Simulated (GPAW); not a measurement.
Runs of GPAW 26.7.0 on SnP. It takes space group Fm-3m (No. 225, cubic). The conventional cell has a = 5.559 Å, b = 5.559 Å, c = 5.559 Å, α = 90.00°, β = 90.00°, γ = 90.00°. Sn (site symmetry m-3m) is surrounded by 6 P at 2.78 Å. P (site symmetry m-3m) has 6 Sn at 2.78 Å as nearest neighbours. The cell comes from a database or a generator and needn't be the stable form of this composition.

```csv
task,level,potentials or basis,smearing,gap on the mesh (eV),pressure (GPa)
single point,PBE,"GPAW PAW data sets (gpaw-data 1.2.1), pw",gaussian 0.05 eV,none,1.0
single point,RPBE+D4,"the program's PAW data sets (release 1.2.1) made for this functional, pw",gaussian 0.01 eV,none,-3.3
single point,RPBE,"the program's PAW data sets (release 1.2.1) made for this functional, pw",gaussian 0.02 eV,none,(a)
single point,PBE,"GPAW PAW data sets (gpaw-data 1.2.1), pw",gaussian 0.02 eV,none,1.0
```

Alike in all rows: no spin polarisation; cell as given; k mesh 8 × 8 × 8; cutoff (eV) 600.

Estimate the missing entries.

(a) 2.7.

Caveats: pairwise dispersion overbinds metals, which lowers pressure and volume (some runs).

A k mesh can miss the band edges, and the runs leave out spin-orbit coupling on Sn.

A gap of «none» marks a metal or a gap under the smearing width.

Wall time of the runs with 2 atoms in the input: PBE single point (2 runs), 11 to 12 s each; RPBE single point, 13 s; RPBE+D4 single point, 14 s. They ran on one thread of Intel Xeon Platinum 8488C (Sapphire Rapids). Each time covers all that its run computed. The hosts were shared, so the times are rough.
